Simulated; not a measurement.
Crystal: YbSe.

```
CELL_PARAMETERS angstrom
0.00000 2.93350 2.93350
2.93350 0.00000 2.93350
2.93350 2.93350 0.00000
ATOMIC_POSITIONS crystal
Yb 0.00000 0.00000 0.00000
Se 0.50000 0.50000 0.50000
```

Base run:

* Program: an electronic-structure code
* Functional: PBEsol
* Potentials or basis: built-in PAW
* Cutoff: 420 eV (not typed: the program's choice for these potentials)
* k mesh: 8 × 8 × 8
* Occupations: fermi-dirac, width 0.05 eV
* Spin: collinear spin, ferromagnetic start
* Starting moments: [1.0, 0.0] μB
* Hubbard terms: Yb f U = 1 eV

Its results: band gap on the k mesh none (metal or under the smearing width); pressure -2.9 GPa; net moment 0.00 μB per cell.

The run is repeated on the same cell with these changes: hubbard terms from Yb f U = 1 eV to none; hubbard projectors from ortho-atomic (the default) to none. What comes out?

Band gap on the k mesh none (metal or under the smearing width); pressure -3.6 GPa; net moment 0.00 μB per cell.

Caveats: spin-orbit coupling is left out, which moves the levels of the heavy elements; the PAW data sets come from PBE, with cores solved anew for the run's functional, which leaves a small shift of forces and pressure; the starting moments weren't kept; the magnetic or orbital state may not be the lowest (some runs); without U or exact exchange the f levels are misplaced, which can close gaps and shift moments and volumes (some runs).

Timing: of two timed runs behind this (inputs of 2 atoms), the shorter took 6 s of wall time and the longer 7.5 s, on 2 threads of Arm Neoverse V2. Launch command: `dft run input.yaml --threads 2 --pin off --max-ram 5632MiB --backend cpu --events-out ev --progress --plain --runs-dir out`. The hosts were shared, and the program was a development build.
